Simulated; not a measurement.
## NbMoW under changes of volume

One of the cells (16.552 Å³/atom); the others are scaled copies at fixed shape and fractional positions:

```
W Mo Nb
1.0
     0.00000    2.27316    6.80817
     1.60428    0.00000    6.80817
     1.60428    2.27316    0.00000
W Mo Nb
1 1 1
Direct
  0.66307 0.66307 0.33693
  0.00325 0.00325 0.99675
  0.33368 0.33368 0.66632
```

The cell comes from a database or a generator and needn't be the stable form of this composition.

| Quantity | Value |
| --- | --- |
| Program | unnamed code |
| Functional | LDA |
| Potentials or basis | built-in PAW |
| Cutoff | 420 eV (not typed: the program's choice for these potentials) |
| k mesh | 10 × 10 × 10 |
| Occupations | fermi-dirac, width 0.05 eV |
| Spin | no spin polarisation |

| volume (Å³/atom) | energy over the lowest point (meV/atom) | pressure (GPa) | largest force (eV/Å) |
| --- | --- | --- | --- |
| 15.559 | 2.12 | 4.1 | 0.341 |
| 15.890 | 0.00 | -1.8 | 0.255 |
| 16.221 | ? | ? | ? |
| 16.552 | 28.88 | -11.8 | 0.136 |
| 16.883 | 57.67 | -16.0 | 0.083 |
| 17.214 | 94.75 | -19.8 | 0.062 |
| 17.545 | 139.28 | -23.2 | 0.087 |

Task: What does the run at 16.221 Å³/atom give?

Result: Energy over the lowest point 9.31 meV/atom; pressure -7.0 GPa; largest force 0.192 eV/Å.

Worked out: A Birch-Murnaghan fit of order 3 (a polynomial in V^(-2/3)) to the other rows has its minimum at 15.78 Å³/atom with B0 = V·E''(V) = 273 GPa and B' = 4.1 at fixed shape and positions, which overstates the stiffness. It gives 9.31 meV/atom at 16.221 Å³/atom, against the run's 9.31, and -dE/dV = -7.1 GPa, against -7.0.

Energies are extrapolated to zero smearing.

Caveats: the PAW data sets come from PBE, with cores solved anew for the run's functional, which leaves a small shift of forces and pressure.

Run times: 7 timed runs behind this (LDA single point; inputs of 3 atoms) took 6.6 to 10 s of wall time each (median 9.8 s), on 2 threads of Arm Neoverse V2. Launch command: `dft run input.yaml --threads 2 --pin off --max-ram 5632MiB --backend cpu --events-out ev --progress --plain --runs-dir out`. The hosts were shared, and the program was a development build.
